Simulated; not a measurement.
Crystal: LaSb.

```
La Sb
1.0
     0.00000    3.24500    3.24500
     3.24500    0.00000    3.24500
     3.24500    3.24500    0.00000
La Sb
1 1
Direct
  0.00000 0.00000 0.00000
  0.50000 0.50000 0.50000
```

* Program: an electronic-structure code
* Task: relaxation of cell and atoms
* Functional: LDA
* Potentials or basis: all-electron LAPW, scalar-relativistic
* Basis error allowed: 0.001 eV/atom
* k mesh: 7 × 7 × 7
* Occupations: fermi-dirac, width 0.05 eV
* Spin: no spin polarisation

At the start: volume 34.17 Å³/atom.

Q: How do energy, volume and symmetry change on relaxing?

A: Over 5 steps the energy falls by 10.0 meV/atom and the volume is 32.82 Å³/atom (-4.0 %); space group Fm-3m (No. 225, to 0.05 Å).

Step by step:
```csv
step,energy change (eV),largest force (eV/Å),volume (Å³)
1,0.0000,0.0000,68.34
2,-0.0093,0.0000,63.78
3,-0.0199,0.0000,65.75
4,-0.0199,0.0000,65.64
5,-0.0199,0.0000,65.64
```

Final structure:
```
La Sb
1.0
     0.00000    3.20169    3.20169
     3.20169    0.00000    3.20169
     3.20169    3.20169    0.00000
La Sb
1 1
Cartesian
  0.0000 0.0000 0.0000
  3.2017 3.2017 3.2017
```

Cost: a run of the LDA cell relaxation behind this (2 atoms in its input) needed 12 s of wall time on 2 threads of Arm Neoverse V1, with a peak memory of 0.29 GiB. The command was `dft run input.yaml --threads 2 --pin off --max-ram 6144MiB --backend cpu --events-out ev --progress --plain --runs-dir out`. The host was shared, and the program was a development build.
